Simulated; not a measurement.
MoSeS, a slab with vacuum:

```xyz
6
Lattice="3.2498 0.0000 0.0000 -1.6249 2.8144 0.0000 0.0000 0.0000 22.1820" Properties=species:S:1:pos:R:3 pbc="T T T"
Mo    1.6249    0.9381    9.9881
Mo    0.0000    1.8763    3.3626
Se    0.0000    1.8763    8.3087
Se    0.0000    1.8763   11.6663
S     1.6249    0.9381    4.8952
S     1.6249    0.9381    1.8310
```

Base run:

| Quantity | Value |
| --- | --- |
| Program | unnamed code |
| Functional | PBEsol |
| Potentials or basis | built-in PAW |
| Cutoff | 420 eV (not typed: the program's choice for these potentials) |
| k mesh | 9 × 9 × 2 |
| Occupations | fermi-dirac, width 0.05 eV |
| Spin | no spin polarisation |
| Hubbard terms | Mo d U = 4 eV |

Its results: band gap on the k mesh 0.45 eV, direct; largest force 0.187 eV/Å.

Task: The run is repeated on the same cell with these changes: hubbard terms from Mo d U = 4 eV to none; hubbard projectors from ortho-atomic (the default) to none. What comes out?

Result: Band gap on the k mesh 0.70 eV, direct; largest force 0.175 eV/Å.

Caveats: the PAW data sets come from PBE, with cores solved anew for the run's functional, which leaves a small shift of forces and pressure.

Wall time of the runs with 6 atoms in the input: PBEsol band structure, 94 s; PBEsol+U band structure, 97 s. They ran on 2 threads of Arm Neoverse V2. Launch command: `dft run input.yaml --threads 2 --pin off --max-ram 5632MiB --backend cpu --events-out ev --progress --plain --runs-dir out`. This isn't a like-for-like benchmark. The hosts were shared, and the program was a development build.
